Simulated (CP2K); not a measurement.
# CdCl2 under changes of volume

One of the cells (24.903 Å³/atom); the others are scaled copies at fixed shape and fractional positions:

```
Cd Cl
1.0
     6.23003    0.00000    0.00000
     5.04043    3.66160    0.00000
     5.04043    1.63756    3.27502
Cd Cl
1 2
Direct
  0.00000 0.00000 0.00000
  0.75000 0.75000 0.75000
  0.25000 0.25000 0.25000
```

```yaml
Program: CP2K 2026.2
Functional: PBE
Potentials_or_basis: POTENTIAL_UZH Cd GTH-PBE-q12, Cl GTH-PBE-q7; TZVP-MOLOPT-PBE-GTH basis
Density_cutoff: 6123 eV
k_mesh: 8 × 8 × 8
Occupations: fermi-dirac, width 0.05 eV
Spin: no spin polarisation
```

```csv
volume (Å³/atom),energy over the lowest point (meV/atom),pressure (GPa),gap on the mesh (eV),largest force (eV/Å)
23.409,36.98,5.6,3.64,0.392
23.907,21.97,4.1,3.56,0.237
24.405,?,?,?,?
24.903,4.20,1.7,3.40,0.037
25.401,0.59,0.7,3.33,0.157
25.899,0.00,-0.3,3.26,0.267
26.397,2.11,-1.1,3.19,0.369
```

Question: What does the run at 24.405 Å³/atom give?

Answer: Energy over the lowest point 11.19 meV/atom; pressure 2.8 GPa; gap on the mesh 3.48 eV; largest force 0.094 eV/Å.

Worked out: A Birch-Murnaghan fit of order 3 (a polynomial in V^(-2/3)) to the other rows has its minimum at 25.75 Å³/atom with B0 = V·E''(V) = 46 GPa and B' = 4.8 at fixed shape and positions, which overstates the stiffness. It gives 11.19 meV/atom at 24.405 Å³/atom, against the run's 11.19, and -dE/dV = 2.8 GPa, against 2.8. A straight line through the other rows of the gap, of slope -3.75 eV per unit of ln V, gives 3.48 eV, against the run's 3.48.

Energies are extrapolated to zero smearing.

Caveats: the cell's inner coordinates are idealised or old, which leaves forces on the atoms; the basis of atomic orbitals isn't converged, which shifts pressures, moduli and gaps.

A mesh can miss the band edges. Spin-orbit coupling on Cd is left out.

Cost: 7 timed runs behind this (PBE single point; inputs of 3 atoms) took 64 to 88 s of wall time each (median 75 s), on one thread of Intel Xeon Platinum 8259CL (Skylake/Cascade Lake). Launch command: `OMP_NUM_THREADS=1 cp2k.psmp -i cdcl2_eos.inp -o cdcl2_eos.out`. The hosts were shared, so the times are rough.
